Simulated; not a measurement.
# TaNO: a short molecular-dynamics run

A trajectory of TaNO, a database structure with 12 atoms that was not relaxed first: 30 steps of 1 fs under a Langevin thermostat at 300 K.

Program: an electronic-structure code. Level of theory: DFT PBE, plane waves, PAW, scalar-relativistic, no spin polarisation. These are calculated values, not measurements.

The cell holds 12 atoms (N4O4Ta4): a = 4.968 Å, b = 5.027 Å, c = 5.177 Å, α = 90.00°, β = 99.80°, γ = 90.00°.

Structure file:

```xyz
12
Lattice="4.9676 0.0000 0.0000 0.0000 5.0274 0.0000 -0.8811 0.0000 5.1012" Properties=species:S:1:pos:R:3 pbc="T T T"
O     0.0081    1.6490    1.7650
O     4.5190    4.1627    0.7856
O     4.0784    3.3784    3.3362
O    -0.4325    0.8647    4.3156
Ta    1.2710    0.2313    1.0967
Ta    3.2560    2.7449    1.4538
Ta    2.8155    4.7961    4.0044
Ta    0.8305    2.2824    3.6473
N     1.7719    3.7404    2.4537
N     2.7552    1.2267    0.0969
N     2.3146    1.2870    2.6475
N     1.3313    3.8007    5.0042
```

The structure above is the start of the run; the results belong to its end.

| quantity | value |
| --- | --- |
| length | 30 steps of 1 fs |
| temperature, first and last step | 275 and 330 K |
| temperature, second half | mean 251 K, from 201 to 330 K |
| potential energy, second half | +21 meV/atom from the start |
| mean square displacement, second half | N 0.015, O 0.011, Ta 0.001 Å² |

In words: Against a set 300 K the second half averages 251 K with a spread of 38 K (in equilibrium 12 atoms would scatter by about 71 K, over a far longer run). The farthest move is 0.18 Å, against a mean nearest distance of 2.0 Å at the start: no atom has changed site so far. Averages from a run of 30 fs with 12 atoms are rough.

Which input would start the first run of this session?

The input that was used; it is not the only one that fits:

input.yaml reads:

```yaml
crystal:
  lattice:
    - [4.967637, 0.0, 0.0]
    - [0.0, 5.027368, 0.0]
    - [-0.881123, 0.0, 5.101156]
  atoms:
    - { symbol: O, position: [0.063, 0.328, 0.346] }
    - { symbol: O, position: [0.937, 0.828, 0.154] }
    - { symbol: O, position: [0.937, 0.672, 0.654] }
    - { symbol: O, position: [0.063, 0.172, 0.846] }
    - { symbol: Ta, position: [0.294, 0.046, 0.215] }
    - { symbol: Ta, position: [0.706, 0.546, 0.285] }
    - { symbol: Ta, position: [0.706, 0.954, 0.785] }
    - { symbol: Ta, position: [0.294, 0.454, 0.715] }
    - { symbol: "N", position: [0.442, 0.744, 0.481] }
    - { symbol: "N", position: [0.558, 0.244, 0.019] }
    - { symbol: "N", position: [0.558, 0.256, 0.519] }
    - { symbol: "N", position: [0.442, 0.756, 0.981] }
kpoints:
  mp_grid: { grid: [3, 3, 3] }
magnetization:
  spin_polarized: false
scf:
  occupations: { method: gaussian, width: 0.1 }
hamiltonian:
  pseudopotentials: { kind: paw }
  xc: pbe
basis:
  ecutwfc: 420
md:
  timestep: 1.0
  n_steps: 30
  ensemble: nvt_langevin
  temperature: 300.0
  initial_velocities: maxwell_boltzmann
  seed: 774273
```

On the command line:

```sh
> dft run input.yaml --threads 2 --pin off --max-ram 2560MiB --backend cpu --events-out ev --progress --plain --runs-dir out
```

Cost: the run behind this (12 atoms in its input) took 2.2 min of wall time on 2 threads of Arm Neoverse V1. The host was shared with other jobs. The program was a development build.
